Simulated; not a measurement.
**How much do the gradients of LiCa2Si3 depend on the method?**

Cell: a computed structure from the Materials Project (it need not be an observed phase), atoms as given.

Space group Pnnm (No. 58); a = 10.4978, b = 11.2370, c = 4.3771 Å.

```
site  Wyckoff  site symmetry       x       y       z
  Li       4g            ..m  0.8609  0.2825  0.5000
 Ca5       4g            ..m  0.5506  0.3492  0.5000
 Ca9       4g            ..m  0.8217  0.5745  0.5000
Si13       4g            ..m  0.8919  0.0393  0.5000
Si17       4g            ..m  0.9651  0.4016  0.0000
Si21       4g            ..m  0.2553  0.6327  0.0000
```

One atom of each set is listed.

First run. Method: Kohn–Sham DFT, PBE, plane waves and PAW, scalar-relativistic, 420 eV cutoff, Γ-centred 3×3×7 k-points, Fermi–Dirac smearing 0.05 eV.

| site | V_zz (10²¹ V/m²) | η |
| --- | --- | --- |
| Li | -0.016 | 0.73 |
| Ca5 | 0.65 | 0.88 |
| Ca9 | -1.29 | 0.02 |
| Si13 | 2.34 | 0.62 |
| Si17 | -2.09 | 0.08 |
| Si21 | 2.03 | 0.12 |

Second run. The same atoms and settings, except that the functional is r2SCAN, the cutoff is 500 eV and the mesh is 3×3×8.

(1) Given the first result, estimate the second.

## Answers

(1) 

```tsv
site	V_zz	η	change of V_zz
Li	0.021	0.91	–
Ca5	0.72	0.88	+0.07
Ca9	-1.34	0.11	-0.05
Si13	2.57	0.60	+0.23
Si17	-2.21	0.09	-0.12
Si21	2.26	0.17	+0.23
```

The largest change of V_zz along a kept axis is on Si13, from 2.34 to 2.57. In per cent, |V_zz| changes by +6 to +11 on Si (all sites that start above 2). On Li the largest principal value lies along another axis in the second run, so the two V_zz can't be compared directly.

Cost: of two timed runs behind this (inputs of 24 atoms), the shorter took 1.7 min of wall time and the longer 4.3 min, on one thread of Arm Neoverse V1. Launch command: `dft run input.yaml --threads 1 --pin off --max-ram 2560MiB --backend cpu --events-out ev --progress --plain --runs-dir out`. The hosts were shared, so the times are rough. The program was a development build.
